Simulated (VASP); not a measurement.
Runs of VASP 6.6.1 on Ti3InC. Symmetry: Pm-3m, No. 221, cubic system. Conventional cell: a = 4.236 Å, b = 4.236 Å, c = 4.236 Å, α = 90.00°, β = 90.00°, γ = 90.00°. In (site symmetry m-3m) has 12 Ti at 2.99 Å as nearest neighbours. Ti (site symmetry 4/mmm) is surrounded by 2 C at 2.12 Å. C (site symmetry m-3m) has 6 Ti at 2.12 Å as nearest neighbours. The cell comes from a database or a generator and needn't be the stable form of this composition.

```tsv
task	level	cell	cutoff (eV)	smearing	gap on the mesh (eV)	pressure (GPa)	relaxed volume (Å³/atom)
single point	r2SCAN	as given	520	fermi-dirac 0.05 eV	none	0.1	-
relaxation of cell and atoms	LAK	relaxed	600	gaussian 0.05 eV	none	0.0	(a)
relaxation of the atoms	r2SCAN	atoms relaxed from: atoms moved at random, drawn with an rms of 0.15 Å	520	gaussian 0.05 eV	none	0.1	-
relaxation of cell and atoms	r2SCAN+D4	relaxed	600	gaussian 0.05 eV	none	0.0	15.11
relaxation of cell and atoms	r2SCAN	relaxed	600	gaussian 0.05 eV	none	-0.1	15.21
```

Alike in all rows: potentials or basis VASP PAW PBE potentials, release 64 (In_d, Ti_sv, C); no spin polarisation; k mesh 6 × 6 × 6.

Task: Estimate the missing entries.

Result: (a) 15.71.

Caveats: the PAW data sets were made with another functional, which shifts forces and pressure a little; pairwise dispersion overbinds metals, which lowers pressure and volume (some runs).

A k mesh can miss the band edges, and the runs leave out spin-orbit coupling on In.

A gap of «none» marks a metal or a gap under the smearing width.

Wall-clock times with 5 atoms in the input: r2SCAN single point, 83 s; r2SCAN cell relaxation, 2.9 min; r2SCAN+D4 cell relaxation, 5.4 min; LAK cell relaxation, 9.4 min; r2SCAN relaxation, 29 min. They ran on one MPI rank of Intel Xeon 6975P-C (Granite Rapids). Launch command: `mpirun -np 1 vasp_std > vasp.out`. This isn't a like-for-like benchmark. The hosts were shared with other jobs, which can slow a run.
